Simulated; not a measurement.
# MnS: the effect of functional

Crystal: MnS.

```
CELL_PARAMETERS angstrom
0.00000 2.45686 2.45686
2.45686 0.00000 2.45686
2.45686 2.45686 0.00000
ATOMIC_POSITIONS crystal
Mn 0.00000 0.00000 0.00000
S 0.75000 0.75000 0.75000
```

The cell is a database's computed one.

The cell isn't the ideal one: volume scaled by 0.98.

Alike in all runs:

| Quantity | Value |
| --- | --- |
| Program | unnamed code |
| Task | single point |
| Potentials or basis | all-electron LAPW, scalar-relativistic |
| Cutoff | 350 eV (chosen from the basis error) |
| Basis error allowed | 0.001 eV/atom |
| k mesh | 9 × 9 × 9 |
| Occupations | fermi-dirac, width 0.05 eV |
| Spin | collinear spin, ferromagnetic start |
| Starting moments | [4.0, 0.0] μB |

| functional | pressure (GPa) | moment (μB) |
| --- | --- | --- |
| LDA | -4.2 | 0.08 |
| PBEsol | ? | ? |
| r2SCAN | 35.7 | 3.56 |

Question: What does the run with functional PBEsol give?

Answer: Pressure -0.1 GPa; moment 0.22 μB.

Caveats: the moment fell far below its start of 4 μB, so a state of higher moment may lie lower in energy (some runs); the starting moments weren't kept (some runs); a cell with one magnetic atom can't hold antiferromagnetic order, which such compounds often take (some runs).

Wall times with 2 atoms in the input: PBEsol single point, 15 s; LDA single point, 17 s; r2SCAN single point, 28 s. They ran on 2 threads of AMD EPYC 7R43 (Zen 3). Launch command: `dft run input.yaml --threads 2 --pin off --max-ram 6144MiB --backend cpu --events-out ev --progress --plain --runs-dir out`. This isn't a like-for-like benchmark. The hosts were shared with other jobs. The program was a development build.
